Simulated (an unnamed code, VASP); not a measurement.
**NaH in VASP and in the unnamed code**

```
CELL_PARAMETERS angstrom
0.00000 2.39721 2.39721
2.39721 0.00000 2.39721
2.39721 2.39721 0.00000
ATOMIC_POSITIONS crystal
Na 0.00000 0.00000 0.00000
H 0.50000 0.50000 0.50000
```

Alike in both runs: functional r2SCAN; k mesh 8 × 8 × 8; occupations gaussian, width 0.02 eV; no spin polarisation.

The unnamed code relaxed the structure, and its values are those at the end. VASP's run is a single point on that final structure, the one shown.

```csv
,VASP,unnamed code
version,VASP 6.6.1,unnamed code
potentials or method,"VASP PAW PBE potentials, release 64 (Na_pv, H)","scalar-relativistic, plane waves, PAW"
plane-wave cutoff (eV),520,500
valence electrons in the cell,8,10
```

|  | VASP | unnamed code | unnamed code less VASP |
| --- | --- | --- | --- |
| gap on the k mesh at the Fermi level (eV) | 4.41 | 4.40 | -0.011 |
| least direct gap on the mesh (eV) | 5.26 | 5.27 | +0.009 |
| pressure (GPa) | -0.3 | 0.0 | +0.30 |

The functional is the same, so the differences come from potentials, cutoffs and numerics. The two sets of potentials don't hold the same shells in valence.

Caveats: the PAW data sets were made with another functional, which shifts forces and pressure a little (VASP). r2SCAN opens gaps a little over a GGA but as a rule still falls short of measured ones. A k mesh can miss the band edges.

Cost of the runs:

- unnamed code: 3.6 s of wall time on 1 thread of an AMD EPYC 9R45 (Zen 5), started by `dft run input.yaml --threads 1 --pin off --max-ram 2560MiB --backend cpu --events-out ev --progress --plain --runs-dir out`.

Each time is that of a single run on a host shared with other jobs, which can slow it. The unnamed code's time covers its whole relaxation, of 4 steps. The unnamed code was a development build. These times show the scale of the cost.
